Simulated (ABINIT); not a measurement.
Here is an ABINIT 10.8.3 (patched build) calculation.

File run.abi:

```
# Datasets: one volume each
ndtset 7
getwfk -1
scalecart1 3*0.9795861087
scalecart2 3*0.9864848297
scalecart3 3*0.9932883884
scalecart4 3*1.0000000000
scalecart5 3*1.0066227096
scalecart6 3*1.0131594038
scalecart7 3*1.0196128224

# Pseudopotentials
pp_dirpath "./"
pseudos "Tl.GGA_PBE-JTH.xml, Cl.GGA_PBE-JTH.xml"

# Structure
acell 7.2452099618 7.2452099618 7.2452099618
rprim
     1.0000000000     0.0000000000     0.0000000000
     0.0000000000     1.0000000000     0.0000000000
     0.0000000000     0.0000000000     1.0000000000
ntypat 2
znucl 81 17
natom 2
typat 1 2
xred
     0.0000000000     0.0000000000     0.0000000000
     0.5000000000     0.5000000000     0.5000000000

# Plane-wave basis
ecut 20.0
pawecutdg 40.0

# k points
kptopt 1
ngkpt 7 7 7
nshiftk 1
shiftk 0.0 0.0 0.0

# Exchange and correlation
ixc -116133

# Bands and occupations
nband 14
occopt 3
tsmear 0.00183747

# SCF cycle
nstep 100
tolvrs 1.0e-9

# Output
iomode 3
prtwf 1
prtden 0
prteig 0
prtebands 0
enunit 2
```

Potentials or basis: JTH PAW PBE v2.0.

The run is started by

```console
$ abinit run.abi > log 2>&1
```

(1) Estimate the bulk modulus.

(2) What does it give for the equilibrium volume?

(3) What does it give for the pressure derivative of the bulk modulus?

Results:

(1) 29 GPa.

(2) 26.67 Å³/atom.

(3) 5.5 (rough: it moves with the points fitted).

Caveat: the cutoff is too short for stress, so the log's stress isn't used; pressures at fixed basis lie under the slope of the energies; the PAW data sets were made with another functional, which shifts forces and pressure a little.

Timing: the PBEsol equation of state behind this (2 atoms in its input) took 2.2 min of wall time on one thread of Intel Xeon Platinum 8375C (Ice Lake). The host was shared with other jobs, which can slow a run.
